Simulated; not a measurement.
The calculation used an electronic-structure code, DFT PBEsol, scalar-relativistic, plane waves, PAW.

Settings: cutoff 420 eV, Γ-centred mesh 12×12×6 on the computed 4-atom cell, Gaussian smearing of 0.05 eV; no spin polarisation.

```xyz
4
Lattice="3.9524 0.0000 0.0000 -1.9762 3.4229 0.0000 0.0000 0.0000 6.9171" Properties=species:S:1:pos:R:3 pbc="T T T"
Si    1.9762    1.1410    6.0246
Si    0.0000    2.2819    2.6436
Ge    1.9762    1.1410    3.4337
Ge    0.0000    2.2819    0.0030
```

(1) Is this geometry at equilibrium? Which atom feels the largest force?

(2) Give all forces and the stress.

Answers

(1) It isn't. Atom 2 (Si) feels (0.00, 0.00, -0.86) eV/Å, 0.862 eV/Å in size.

(2)
```csv
atom,Fx,Fy,Fz
Si1,0.000,0.000,-0.039
Si2,0.000,0.000,-0.862
Ge3,0.000,0.000,0.681
Ge4,0.000,0.000,0.220
```
Stress (GPa, compression positive):
```
 -2.86   0.00   0.00
  0.00  -2.86   0.00
  0.00   0.00 -11.48
```

Time and hardware: the PBEsol single point behind this (4 atoms in its input) took 30 s (wall time) on one thread (processor not recorded). The program was a development build.
